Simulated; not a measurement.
Runs of the program on TiAu. It takes space group P-6m2 (No. 187, hexagonal). The conventional cell has a = 2.986 Å, b = 2.986 Å, c = 4.554 Å, α = 90.00°, β = 90.00°, γ = 120.00°. Au (site symmetry -6m2) has 6 Ti at 2.86 Å and 6 Au at 2.99 Å as nearest neighbours. Ti (site symmetry -6m2) has 6 Au at 2.86 Å and 6 Ti at 2.99 Å as nearest neighbours. Measurements of this composition are mostly on another form, of space group No. 51.

| task | level | potentials or basis | spin | U | cell | k mesh | cutoff (eV) | smearing | basis error allowed | gap on the mesh (eV) | pressure (GPa) |
| --- | --- | --- | --- | --- | --- | --- | --- | --- | --- | --- | --- |
| single point | PBE | all-electron LAPW, scalar-relativistic | off | - | atoms moved at random, drawn with an rms of 0.05 Å | 10 × 10 × 6 | 250 | fermi-dirac 0.05 eV | 0.001 eV/atom | none | -0.9 |
| band structure | RPBE+D4 | all-electron LAPW, relativistic spinors | SOC, no magnetisation | - | as given | 7 × 7 × 5 | 240 | methfessel-paxton 0.2 eV | 0.001 eV/atom | - | -5.0 |
| single point | PBE | all-electron LAPW, scalar-relativistic | off | - | as given | 10 × 10 × 6 | 238 | gaussian 0.05 eV | 0.001 eV/atom | none | -1.2 |
| single point | PBEsol | all-electron LAPW, scalar-relativistic | off | - | as given | 10 × 10 × 6 | 238 | gaussian 0.1 eV | 0.001 eV/atom | none | -7.3 |
| single point | RPBE | all-electron LAPW, scalar-relativistic | off | - | as given | 10 × 10 × 6 | 238 | gaussian 0.05 eV | 0.001 eV/atom | none | 2.2 |
| band structure | LDA+U | all-electron LAPW, scalar-relativistic | off | Au d U = 6 eV, Ti d U = 8 eV | as given | 10 × 10 × 6 | 237 | methfessel-paxton 0.2 eV | 0.001 eV/atom | - | (a) |
| single point | PBE | all-electron LAPW, scalar-relativistic | off | - | as given | 10 × 10 × 6 | 238 | fermi-dirac 0.05 eV | 0.001 eV/atom | none | -1.2 |

Task: Estimate the missing entries.

Result: (a) 8.7.

Caveats: the k mesh is thin for a metal, which can move the energy by tens of meV per atom (some runs); pairwise dispersion overbinds metals, which lowers pressure and volume (some runs); U is the effective U less J, on atomic orbitals that reach past the spheres (some runs); spin-orbit coupling is left out, which moves the levels of the heavy elements (some runs); U without spin polarisation on a metal has little footing (some runs); the U is typed as a test and isn't derived for this compound (some runs).

A k mesh can miss the band edges, and rows without SOC leave out spin-orbit coupling on Au.

A gap of «none» marks a metal or a gap under the smearing width.

Wall time of the runs with 2 atoms in the input: PBEsol single point, 34 s; RPBE single point, 37 s; PBE single point (3 runs), 32 s to 2.8 min each; LDA+U band structure, 61 s; RPBE+D4 band structure with spin-orbit coupling, 3 min. They ran on one thread of Arm Neoverse V2. Launch command: `dft run input.yaml --threads 1 --pin off --max-ram 3072MiB --backend cpu --events-out ev --progress --plain --runs-dir out`. The times give a sense of scale, and aren't a controlled comparison. The hosts were shared, and the program was a development build.
